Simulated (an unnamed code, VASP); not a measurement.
# Si54PC53 (P_C): VASP beside the unnamed code

Wanted: the spread between two codes on one cell, functional and k mesh. Of the first pair: The structure shown is the start of the unnamed-code relaxation below; VASP solves that cell, so the two are compared at the walk's first step.

Method: plane waves, with VASP 6.6.1 beside it; r2SCAN, in the unnamed code.

### 1. Set-up

The cell holds 108 atoms: 54 Si, 53 C and 1 P. Cell: a = 9.236 Å, b = 9.236 Å, c = 15.108 Å, α = 90.0°, β = 90.0°, γ = 120.0°. It derives from SiC (SiC (P6_3mc)). Nearest the centre at fractional (0.556, 0.444, 0.542): P108 at 0.05 Å, Si53 at 1.85 Å, Si27 at 1.85 Å, Si47 at 1.86 Å, Si29 at 1.89 Å, C100 at 3.05 Å, C88 at 3.07 Å, C65 at 3.07 Å. The cell carries charge −1.

### 2. The unnamed code: relaxation, r2SCAN

The unnamed code runs on its PAW soft_1 files.

The two programs are compared at the cell with which this relaxation starts, whose forces are those of its first step.

input.yaml

```yaml
crystal:
  lattice:
    - [9.23599493, 0.0, 0.0]
    - [-4.61799746, 7.99860624, 0.0]
    - [0.0, 0.0, 15.1078644]
  atoms:
    - { symbol: Si, position: [0.11111111, 0.22222222, 0.8329854] }
    - { symbol: Si, position: [0.22222222, 0.11111111, 0.3329854] }
    - { symbol: Si, position: [0.22222222, 0.11111111, 0.66650102] }
[... 1 atom line left out ...]
    - { symbol: Si, position: [0.0, 0.0, 0.49972248] }
[... 2 atom lines left out ...]
    - { symbol: C, position: [0.0, 0.0, 0.37436694] }
    - { symbol: C, position: [0.11111111, 0.22222222, 0.70799668] }
[... 1 atom line left out ...]
    - { symbol: C, position: [0.22222222, 0.11111111, 0.54152848] }
[... 5 atom lines left out ...]
    - { symbol: Si, position: [0.0, 0.33333333, 0.49972248] }
[... 1 atom line left out ...]
    - { symbol: C, position: [0.0, 0.33333333, 0.87436694] }
    - { symbol: C, position: [0.0, 0.33333333, 0.37436694] }
    - { symbol: C, position: [0.11111111, 0.55555556, 0.70799668] }
[... 1 atom line left out ...]
    - { symbol: C, position: [0.22222222, 0.44444444, 0.54152848] }
[... 1 atom line left out ...]
    - { symbol: Si, position: [0.11111111, 0.88888889, 0.8329854] }
    - { symbol: Si, position: [0.22222222, 0.77777778, 0.3329854] }
    - { symbol: Si, position: [0.22222222, 0.77777778, 0.66650102] }
[... 1 atom line left out ...]
    - { symbol: Si, position: [0.0, 0.66666667, 0.49972248] }
[... 2 atom lines left out ...]
    - { symbol: C, position: [0.0, 0.66666667, 0.37436694] }
    - { symbol: C, position: [0.11111111, 0.88888889, 0.70799668] }
[... 1 atom line left out ...]
    - { symbol: C, position: [0.22222222, 0.77777778, 0.54152848] }
[... 5 atom lines left out ...]
    - { symbol: Si, position: [0.33333333, 0.0, 0.49972248] }
[... 1 atom line left out ...]
    - { symbol: C, position: [0.33333333, 0.0, 0.87436694] }
    - { symbol: C, position: [0.33333333, 0.0, 0.37436694] }
    - { symbol: C, position: [0.44444444, 0.22222222, 0.70799668] }
[... 1 atom line left out ...]
    - { symbol: C, position: [0.55555556, 0.11111111, 0.54152848] }
[... 2 atom lines left out ...]
    - { symbol: Si, position: [0.55555556, 0.44444444, 0.3329854] }
    - { symbol: Si, position: [0.55555556, 0.44444444, 0.66650102] }
[... 1 atom line left out ...]
    - { symbol: Si, position: [0.33333333, 0.33333333, 0.49972248] }
[... 3 atom lines left out ...]
    - { symbol: C, position: [0.44444444, 0.55555556, 0.70799668] }
[... 1 atom line left out ...]
    - { symbol: P, position: [0.55555556, 0.44444444, 0.54152848] }
[... 5 atom lines left out ...]
    - { symbol: Si, position: [0.33333333, 0.66666667, 0.49972248] }
[... 2 atom lines left out ...]
    - { symbol: C, position: [0.33333333, 0.66666667, 0.37436694] }
[... 5 atom lines left out ...]
    - { symbol: Si, position: [0.88888889, 0.11111111, 0.3329854] }
    - { symbol: Si, position: [0.88888889, 0.11111111, 0.66650102] }
[... 1 atom line left out ...]
    - { symbol: Si, position: [0.66666667, 0.0, 0.49972248] }
[... 2 atom lines left out ...]
    - { symbol: C, position: [0.66666667, 0.0, 0.37436694] }
    - { symbol: C, position: [0.77777778, 0.22222222, 0.70799668] }
[... 3 atom lines left out ...]
    - { symbol: Si, position: [0.77777778, 0.55555556, 0.8329854] }
[... 2 atom lines left out ...]
    - { symbol: Si, position: [0.77777778, 0.55555556, 0.16650102] }
[... 3 atom lines left out ...]
    - { symbol: C, position: [0.66666667, 0.33333333, 0.37436694] }
[... 4 atom lines left out ...]
    - { symbol: Si, position: [0.77777778, 0.88888889, 0.8329854] }
    - { symbol: Si, position: [0.88888889, 0.77777778, 0.3329854] }
[... 1 atom line left out ...]
    - { symbol: Si, position: [0.77777778, 0.88888889, 0.16650102] }
[... 2 atom lines left out ...]
    - { symbol: C, position: [0.66666667, 0.66666667, 0.87436694] }
    - { symbol: C, position: [0.66666667, 0.66666667, 0.37436694] }
[... 1 atom line left out ...]
    - { symbol: C, position: [0.88888889, 0.77777778, 0.20799668] }
[... 1 atom line left out ...]
    - { symbol: C, position: [0.77777778, 0.88888889, 0.04152848] }
  host:
    repeats: [3, 3, 1]
    atoms:
      - { symbol: Si, position: [0.33333333, 0.66666667, 0.8329854] }
      - { symbol: Si, position: [0.66666667, 0.33333333, 0.3329854] }
      # ... 10 more atoms of the perfect host
total_charge: -1
basis:
  ecutwfc: 500
  xc_grid: 2
hamiltonian:
  xc: r2scan
  pseudopotentials: { kind: paw, paw: { folder: soft_1 } }
kpoints:
  mp_grid: { grid: [1, 1, 1], shift: [0.25, 0.25, 0.25] }
scf:
  occupations: { method: fixed }
  max_iter: 100
output:
  forces: true
  charged_corrections:
    epsilon: [7.09, 7.09, 7.35]
    static_epsilon: [10.43, 10.43, 10.95]
    defect_position: [0.555556, 0.444444, 0.541528]
relax:
  f_tol: 0.02
  max_steps: 80
  random_displacement: { amplitude: 0.05, seed: 3532 }
checkpoint:
  write: "../qm1.relax.run"
  compress: false
  write_wavefunctions: true
  write_every: 100000
```

Command:

```bash
$ dft run input.yaml --threads 4 --pin off --max-ram 15073MiB --backend cpu --events-out ev --progress --plain --runs-dir out
```

Numbers of over 12 decimals in the logs are rounded to 6 here.

The log of the run:

```text
Engine: dft, x86_64-unknown-linux-gnu
Pseudopotentials: kind: paw
Pseudopotential: Si, paw, valence charge 4, recommended cutoff 500 eV (meta_gga), soft_1/Si.paw
Pseudopotential: C, paw, valence charge 4, recommended cutoff 500 eV (meta_gga), soft_1/C.paw
Pseudopotential: P, paw, valence charge 5, recommended cutoff 500 eV (meta_gga), soft_1/P.paw
Functional definition: r2SCAN
  parameter k0 = 0.174
  parameter k1 = 0.065
  parameter a1 = 4.9479
  exchange = r2scan_x(k0 = k0, k1 = k1, a1 = a1)
  correlation = r2scan_c
Crystal: 108 atoms, lattice volume = 1116.095 Å³
Basis set: ecut = 500 eV, 28399 PW (Γ), exchange–correlation on 144×144×240 points (8 copies of the dense FFT grid, shifted against one another)
Bands: 325, of which v1, the nominal top of the filled ones, is band 217 counted from 1 (216 counted from 0)
Symmetry: 1 space group operations
k-points: 1
Non-local potential: Si, projectors of the file, l = 0: 2, l = 1: 2, l = 2: 1
Non-local potential: C, projectors of the file, l = 0: 2, l = 1: 2, l = 2: 1
Non-local potential: P, projectors of the file, l = 0: 2, l = 1: 2, l = 2: 1
PAW form: soft (Blöchl's): semilocal exchange-correlation on the pseudo side does not see the compensation charge
PAW frozen core: Si, regenerated for the run's functional (the file was generated under x = pbe(κ = 0.804, μ = 0.219515), c = pbe(β = 0.066725))
PAW frozen core: C, regenerated for the run's functional (the file was generated under x = pbe(κ = 0.804, μ = 0.219515), c = pbe(β = 0.066725))
PAW frozen core: P, regenerated for the run's functional (the file was generated under x = pbe(κ = 0.804, μ = 0.219515), c = pbe(β = 0.066725))
PAW one-centre angular grid: Si, 302 points (default); XC on 160 Gauss nodes
PAW one-centre angular grid: C, 302 points (default); XC on 219 of its mesh's 2255 points in the sphere
PAW one-centre angular grid: P, 302 points (default); XC on 160 Gauss nodes
Initial density: superposition of atomic densities (chi_scale 0.1, normalization cell, long waves kept (reshape's long-wave potential 0.17 eV rms))
Initial wavefunctions: pseudopotential atomic-orbital guess
Functional: x = r2scan, c = r2scan; τ floored in thin density (d = 2e-4 eV/Å³)
SCF iter   1: F=—  HF=-48674.846493 eV  |F-HF|=—  |Δ(HF+E_count)|=         —  Δρ=1.30e-1  dr2=2.32e2  dr2_τ=2.69e1  ethr=3.10e-3  ⟨swp⟩=6.0  Hψ=1117  notcnv=0  defer=105
preconditioner: auto → Resta (q_TF=auto, 2.331 Å⁻¹)  ε∞=3.9  [insulator: Δε(μ)=0.278 eV  Ē_g=13.625 eV  n_scr=244 (ndim 8)  ℏωp=23.2 eV  f_vac=0.000  ε∞_Penn≈3.9]
SCF iter   2: F=—  HF=-48617.865884 eV  |F-HF|=—  |Δ(HF+E_count)|=    5.70e1  Δρ=4.87e-2  dr2=2.46e1  dr2_τ=2.63e0  ethr=3.10e-3  ⟨swp⟩=3.0  Hψ=679  notcnv=0  defer=104
SCF iter   3: F=—  HF=-48619.225550 eV  |F-HF|=—  |Δ(HF+E_count)|=    1.36e0  Δρ=1.83e-2  dr2=2.48e0  dr2_τ=8.57e-2  ethr=3.10e-3  ⟨swp⟩=2.0  Hψ=492  notcnv=0  defer=104
SCF iter   4: F=—  HF=-48619.702038 eV  |F-HF|=—  |Δ(HF+E_count)|=   4.76e-1  Δρ=1.85e-3  dr2=6.35e-2  dr2_τ=3.65e-3  ethr=5.71e-4  ⟨swp⟩=4.0  Hψ=443  notcnv=0  defer=106
SCF iter   5: F=—  HF=-48619.701272 eV  |F-HF|=—  |Δ(HF+E_count)|=   7.66e-4  Δρ=6.31e-4  dr2=1.11e-2  dr2_τ=2.33e-4  ethr=1.46e-5  ⟨swp⟩=4.0  Hψ=418  notcnv=0  defer=106
SCF iter   6: F=—  HF=-48619.701450 eV  |F-HF|=—  |Δ(HF+E_count)|=   1.78e-4  Δρ=2.26e-4  dr2=8.53e-4  dr2_τ=3.38e-5  ethr=2.55e-6  ⟨swp⟩=4.0  Hψ=501  notcnv=0  defer=106
SCF iter   7: F=—  HF=-48619.701077 eV  |F-HF|=—  |Δ(HF+E_count)|=   3.74e-4  Δρ=7.62e-5  dr2=7.95e-5  dr2_τ=4.23e-6  ethr=1.96e-7  ⟨swp⟩=4.0  Hψ=563  notcnv=0  defer=106
SCF iter   8: F=-48619.701088 eV  HF=-48619.701089 eV  |F-HF|=1.15e-6  |Δ(HF+E_count)|=   1.24e-5  Δρ=2.51e-5  dr2=7.30e-6  dr2_τ=1.68e-7  ethr=2.30e-9  ⟨swp⟩=6.0  Hψ=1068  notcnv=0
SCF 1 converged in 8 iterations: F = -48619.701088 eV  dr2 = 7.30e-6
  greatest PAW one-centre occupation: 0.832 electrons in one spin orbital (limit 2), on the P atom at site 58 (counted from 0), in its partial waves of l = 0
relax step   1: F+E_penalty+E_count = -48619.70108791 eV  Δ(F+E_penalty+E_count) = +0.000e0 eV  max|allowed force component| = 1.323e1 eV/Å  Δτ_max = 0.0000 Å  (8 SCF iters, dr2 threshold 1.00e-5 eV, accepted)
Initial density: handed on by an earlier stage of this run
Initial wavefunctions: those handed on with the density
iter 1 solved again at ethr=6.52e-4 eV; its pass at ethr=3.10e-3 eV (dr2=2.83e0 eV) is discarded
SCF iter   1: F=—  HF=-48626.710870 eV  |F-HF|=—  |Δ(HF+E_count)|=         —  Δρ=8.93e-3  dr2=2.85e0  dr2_τ=4.11e-1  ethr=6.52e-4  ⟨swp⟩=2.0  Hψ=1131  notcnv=0  defer=105
preconditioner: auto → Resta (q_TF=auto, 2.331 Å⁻¹)  ε∞=4.2  [insulator: Δε(μ)=0.021 eV  Ē_g=12.860 eV  n_scr=244 (ndim 8)  ℏωp=23.2 eV  f_vac=0.000  ε∞_Penn≈4.2]
[...]
- { symbol: Si, position: [0.221729, 0.108402, 0.667742] }
    - { symbol: Si, position: [0.110008, 0.222287, 0.166074] }
    - { symbol: Si, position: [-0.00179229, 0.0011397, 0.498767] }
    - { symbol: Si, position: [-0.000347146, -0.00162249, 0.999179] }
    - { symbol: C, position: [-0.000317896, -0.00307854, 0.874415] }
    - { symbol: C, position: [-0.00102678, 0.00249446, 0.373427] }
    - { symbol: C, position: [0.110737, 0.220445, 0.707605] }
    - { symbol: C, position: [0.221277, 0.110677, 0.206440] }
    - { symbol: C, position: [0.217900, 0.106590, 0.542098] }
    - { symbol: C, position: [0.110273, 0.220949, 0.041639] }
    - { symbol: Si, position: [0.110955, 0.552800, 0.833026] }
    - { symbol: Si, position: [0.220018, 0.446768, 0.330812] }
    - { symbol: Si, position: [0.220701, 0.443497, 0.666654] }
    - { symbol: Si, position: [0.110609, 0.555787, 0.165567] }
    - { symbol: Si, position: [-0.000889563, 0.333368, 0.499522] }
    - { symbol: Si, position: [-0.000501098, 0.331417, 0.999282] }
    - { symbol: C, position: [0.000178948, 0.329988, 0.874201] }
    - { symbol: C, position: [-0.00143166, 0.336037, 0.373991] }
    - { symbol: C, position: [0.110789, 0.554330, 0.708360] }
    - { symbol: C, position: [0.221142, 0.444949, 0.206920] }
    - { symbol: C, position: [0.218033, 0.444961, 0.541617] }
    - { symbol: C, position: [0.110255, 0.553879, 0.041358] }
    - { symbol: Si, position: [0.110466, 0.886231, 0.832967] }
    - { symbol: Si, position: [0.221149, 0.779617, 0.332277] }
    - { symbol: Si, position: [0.221303, 0.776628, 0.666045] }
    - { symbol: Si, position: [0.110973, 0.888441, 0.165031] }
    - { symbol: Si, position: [-0.000423064, 0.667150, 0.499290] }
    - { symbol: Si, position: [-6.205069706066713e-5, 0.665042, 0.999792] }
    - { symbol: C, position: [0.00112934, 0.663742, 0.875564] }
    - { symbol: C, position: [-0.00181797, 0.669107, 0.373612] }
    - { symbol: C, position: [0.110953, 0.887288, 0.708733] }
    - { symbol: C, position: [0.221694, 0.778229, 0.207564] }
    - { symbol: C, position: [0.221083, 0.776990, 0.540533] }
    - { symbol: C, position: [0.110385, 0.887475, 0.041059] }
    - { symbol: Si, position: [0.442875, 0.217755, 0.835056] }
    - { symbol: Si, position: [0.553831, 0.111239, 0.330944] }
    - { symbol: Si, position: [0.554411, 0.109451, 0.666876] }
    - { symbol: Si, position: [0.444233, 0.221859, 0.165381] }
    - { symbol: Si, position: [0.331553, -0.000781383, 0.499353] }
    - { symbol: Si, position: [0.332586, -0.00235832, 0.999752] }
    - { symbol: C, position: [0.332793, -0.00458984, 0.875578] }
    - { symbol: C, position: [0.331914, 0.00283111, 0.373650] }
    - { symbol: C, position: [0.441859, 0.216148, 0.711180] }
    - { symbol: C, position: [0.554811, 0.111025, 0.206936] }
    - { symbol: C, position: [0.553261, 0.106879, 0.541351] }
    - { symbol: C, position: [0.443703, 0.220634, 0.041187] }
    - { symbol: Si, position: [0.443683, 0.553170, 0.834991] }
    - { symbol: Si, position: [0.554273, 0.446732, 0.332480] }
[...]
- { symbol: P, position: [0.553790, 0.445677, 0.543295] }
[...]
- { symbol: Si, position: [0.678727, 0.319756, 0.494171] }
    - { symbol: Si, position: [0.666323, 0.331262, 0.999738] }
[...]
- { symbol: C, position: [0.891263, 0.444718, 0.541238] }
    - { symbol: C, position: [0.777077, 0.553997, 0.041214] }
    - { symbol: Si, position: [0.777803, 0.885634, 0.832550] }
    - { symbol: Si, position: [0.889339, 0.781179, 0.330407] }
    - { symbol: Si, position: [0.889762, 0.776363, 0.667689] }
    - { symbol: Si, position: [0.777217, 0.889479, 0.166063] }
    - { symbol: Si, position: [0.681245, 0.697718, 0.493471] }
    - { symbol: Si, position: [0.666600, 0.665370, 0.999702] }
    - { symbol: C, position: [0.666811, 0.664227, 0.875251] }
    - { symbol: C, position: [0.667353, 0.672435, 0.371023] }
    - { symbol: C, position: [0.777233, 0.886899, 0.707565] }
    - { symbol: C, position: [0.888720, 0.778178, 0.206410] }
    - { symbol: C, position: [0.892590, 0.781163, 0.542060] }
    - { symbol: C, position: [0.777497, 0.888016, 0.041663] }
```

It took 96 s on 4 threads of Intel Xeon 6975P-C (Granite Rapids), shared host; peak memory 3.1 GiB.

### 3. VASP: single point, r2SCAN, start cell, pair 1

The same cell, functional and mesh now go to VASP, with its own data sets.

Lines of VASP's logs that name or quote its potential files are left out.

INCAR

```
SYSTEM = Si54PC53
PREC = Accurate
ENCUT = 580
EDIFF = 1E-06
NELM = 120
ISMEAR = 0
SIGMA = 0.01
LREAL = Auto
ALGO = Normal
METAGGA = R2SCAN
LASPH = .TRUE.
NELECT = 434
NBANDS = 296
LORBIT = 11
LWAVE = .FALSE.
LCHARG = .FALSE.
ISIF = 2
ISYM = 0
GGA_COMPAT = .FALSE.
EFERMI = MIDGAP
LMIXTAU = .TRUE.
NCORE = 2
```

POSCAR

```
Si54PC53
1.0
    9.2359949282      0.0000000000      0.0000000000
   -4.6179974641      7.9986062370      0.0000000000
    0.0000000000      0.0000000000     15.1078644027
Si C P
54 53 1
Direct
    0.1094615773      0.2162401734      0.8324854304
    0.2258549507      0.1150789241      0.3353357473
    0.2220982632      0.1164022796      0.6669901007
[... 1 atom line left out ...]
    0.0058309160      0.0029050061      0.5009154039
[... 2 atom lines left out ...]
    0.2189729879      0.4397153574      0.3308897185
    0.2183954085      0.4457877903      0.6648027631
[... 1 atom line left out ...]
    0.9985051137      0.3347254410      0.4967872229
[... 5 atom lines left out ...]
    0.0047568369      0.6673773957      0.5016121934
[... 1 atom line left out ...]
    0.4461476968      0.2276380342      0.8314510023
    0.5573812341      0.1169685033      0.3320465333
    0.5535649759      0.1080481992      0.6693723699
[... 1 atom line left out ...]
    0.3321634022      0.0014401259      0.5027285656
[... 1 atom line left out ...]
    0.4454276231      0.5507279480      0.8326568643
    0.5582759691      0.4502393159      0.3342217580
    0.5530584936      0.4465022898      0.6642383551
[... 1 atom line left out ...]
    0.3354260821      0.3328147331      0.4967543261
[... 2 atom lines left out ...]
    0.5544985293      0.7719306110      0.3332457100
    0.5529667007      0.7766696867      0.6695112380
[... 1 atom line left out ...]
    0.3318413902      0.6709361407      0.4987590436
[... 5 atom lines left out ...]
    0.6608222845      0.9968930837      0.4985537201
[... 1 atom line left out ...]
    0.7720233472      0.5517720049      0.8341534359
    0.8851346054      0.4468219705      0.3324988805
    0.8922716000      0.4497979890      0.6648478390
[... 1 atom line left out ...]
    0.6639918858      0.3316947880      0.5027080465
[... 2 atom lines left out ...]
    0.8920962972      0.7766926907      0.3306685754
    0.8887830089      0.7807746518      0.6637672098
[... 1 atom line left out ...]
    0.6633798188      0.6635338511      0.5023862935
[... 3 atom lines left out ...]
    0.1134929267      0.2187907428      0.7091703178
[... 1 atom line left out ...]
    0.2215104176      0.1069156269      0.5392260470
[... 5 atom lines left out ...]
    0.2196934245      0.4382484768      0.5417957682
[... 2 atom lines left out ...]
    0.9942544094      0.6633643216      0.3730899252
[... 5 atom lines left out ...]
    0.3309123232      0.9979513931      0.3713590386
    0.4413047707      0.2160301369      0.7084496998
[... 1 atom line left out ...]
    0.5529125301      0.1057110420      0.5398617424
[... 2 atom lines left out ...]
    0.3273665065      0.3318333121      0.3739784029
    0.4409162445      0.5577539221      0.7067334413
[... 3 atom lines left out ...]
    0.3361086063      0.6636158654      0.3731704131
[... 2 atom lines left out ...]
    0.5500045331      0.7740729843      0.5429402053
[... 3 atom lines left out ...]
    0.7787847582      0.2178734580      0.7093639918
[... 4 atom lines left out ...]
    0.6673485183      0.3290704558      0.3726635248
    0.7824076871      0.5549176780      0.7066982940
[... 1 atom line left out ...]
    0.8867814269      0.4475073399      0.5433655467
[... 2 atom lines left out ...]
    0.6708323328      0.6720200796      0.3729207418
    0.7789926117      0.8948066435      0.7079882183
[... 1 atom line left out ...]
    0.8921672100      0.7795146823      0.5387112158
[... 1 atom line left out ...]
    0.5584462991      0.4506258832      0.5420059237
```

KPOINTS

```
Points of the shifted mesh
1
Reciprocal
 0.2500000000  0.2500000000  0.2500000000 1
```

The projector-augmented-wave data sets are Si, C and P (PBE family, release 64).

Command:

```bash
$ mpirun -np 8 vasp_std
```

The log of the run:

```text
[banner, memory and clock lines left out]
running    8 mpi-ranks, on    1 nodes
[...]
|                                                                             |
|               ----> ADVICE to this user running VASP <----                  |
|                                                                             |
|     You enforced a specific xc type in the INCAR file but a different       |
|     [... a line on the potential file left out ...]
|     I HOPE YOU KNOW WHAT YOU ARE DOING!                                     |
|                                                                             |

 LDA part: xc-table for (None), standard interpolation
 POSCAR, INCAR and KPOINTS ok, starting setup
[...]
entering main loop
       N       E                     dE             d eps       ncg     rms          rms(c)
DAV:   1     0.124840756720E+04    0.12484E+04   -0.21921E+05   592   0.150E+03
DAV:   2    -0.102155900239E+04   -0.22700E+04   -0.21447E+04   728   0.256E+02
DAV:   3    -0.118136821748E+04   -0.15981E+03   -0.15813E+03   728   0.629E+01
DAV:   4    -0.118489108715E+04   -0.35229E+01   -0.35067E+01   728   0.102E+01
DAV:   5    -0.118498964023E+04   -0.98553E-01   -0.98376E-01   720   0.161E+00BRMIX: very serious problems
 the old and the new charge density differ
 old charge density:   433.00000 new  434.00000
    0.684E+01
DAV:   6    -0.108333471780E+04    0.10165E+03   -0.28887E+02   680   0.233E+01    0.397E+01
DAV:   7    -0.102482152079E+04    0.58513E+02   -0.20360E+01   720   0.809E+00    0.156E+01
DAV:   8    -0.107687425170E+04   -0.52053E+02   -0.13817E+01   624   0.751E+00    0.105E+01
DAV:   9    -0.104822944879E+04    0.28645E+02   -0.41744E+00   640   0.435E+00    0.499E+00
[...]
DAV:  24    -0.102462007350E+04   -0.20147E-04   -0.66654E-06   640   0.618E-03    0.314E-02
DAV:  25    -0.102462008746E+04   -0.13952E-04   -0.62488E-06   672   0.568E-03    0.227E-02
DAV:  26    -0.102462008776E+04   -0.30076E-06   -0.67005E-06   672   0.534E-03
   1 F= -.10246201E+04 E0= -.10246201E+04  d E =-.776533E-41
```

OUTCAR, selected parts (step 3):

```text
  FREE ENERGIE OF THE ION-ELECTRON SYSTEM (eV)
  ---------------------------------------------------
  free  energy   TOTEN  =     -1024.6200877563 eV

  energy  without entropy=    -1024.6200877563  energy(sigma->0) =    -1024.62008776
```

The cell is charged against a uniform background.

The run ends at a pressure of 5.64 GPa, with forces up to 14 eV/Å.

(Part 1 of 2 ends here.)

[Lines on the potential files, build, host, timing and source positions are cut from VASP's logs without a mark.]

[Logs are printed without paths, hosts, clocks, repeated set-up lines and the standing remarks that a program may print on its own settings, such as how far it seeks lower states.]

[Hosts, paths, dates, database ids (printed as entryN), source tags and the programs' standing remarks are cut or masked in the printed files.]

[VASP runs that did not converge can be left out without a line of their own.]
